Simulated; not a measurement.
# What DFT gives for MgCO3

```
Mg C O
1.0
     2.30498    1.33078    5.01840
    -2.30498    1.33078    5.01840
     0.00000   -2.66156    5.01840
Mg C O
2 2 6
Cartesian
  0.0000 0.0000 0.0000
  0.0000 0.0000 7.5276
  0.0000 0.0000 3.7638
  0.0000 0.0000 11.2914
  -1.0308 1.3308 8.7822
  -0.6371 -1.5581 8.7822
  1.6679 0.2273 8.7822
  1.0308 -1.3308 6.2730
  0.6371 1.5581 6.2730
  -1.6679 -0.2273 6.2730
```

Method: r2SCAN, no spin polarisation; PAW, plane waves to 500 eV, 7×7×7 Γ-centred mesh, cold occupations (width 0.1096 eV), atoms fixed.

Which element gives electrons and which takes them?

Bader charges in e: Mg +1.78, C +2.43, O -1.40. In the mean C gives up most and O takes most.

Is the cell too large or too small?

The pressure is 3.3 GPa (compression positive), so with the atoms held at these fractions the cell would first expand. The principal stresses -0.9, 5.4, 5.4 GPa differ, so its shape would change too.

What is the character of the valence top and the conduction bottom?

Within 0.7 eV of the edges, the states project mainly on O p (98 %) below the gap and on C p (53 %) and O p (34 %) above it.

Is there a gap, and of what kind?

The gap is 5.88 eV, indirect (the least direct gap found is 6.55 eV). A semilocal functional usually gives too small a gap.

Where is the largest force?

The largest is on O6 (and as large on other atoms): 0.70 eV/Å, components (-0.35, 0.60, 0.00). It makes 180° with the line to a nearest neighbour, C3 at 1.27 Å, pointing away from it.

Is it stable against the elements?

-2.21 eV an atom against the elements' usual phases (free molecules for gases, crystals otherwise, with no correction for O₂ or N₂), so it is bound against them; other compounds may still compete. Relaxing would lower it.

Origin: a database entry at a rescaled volume.

Timing: the run behind this (10 atoms in its input) took 2.2 min on one thread of Intel Xeon Platinum 8488C (Sapphire Rapids), with a peak memory of 0.9 GiB. Launch command: `dft run input.yaml --threads 1 --pin off --max-ram 2560MiB --backend cpu --events-out ev --progress --plain --runs-dir out`. The host was shared, so the time is rough. The program was a development build.
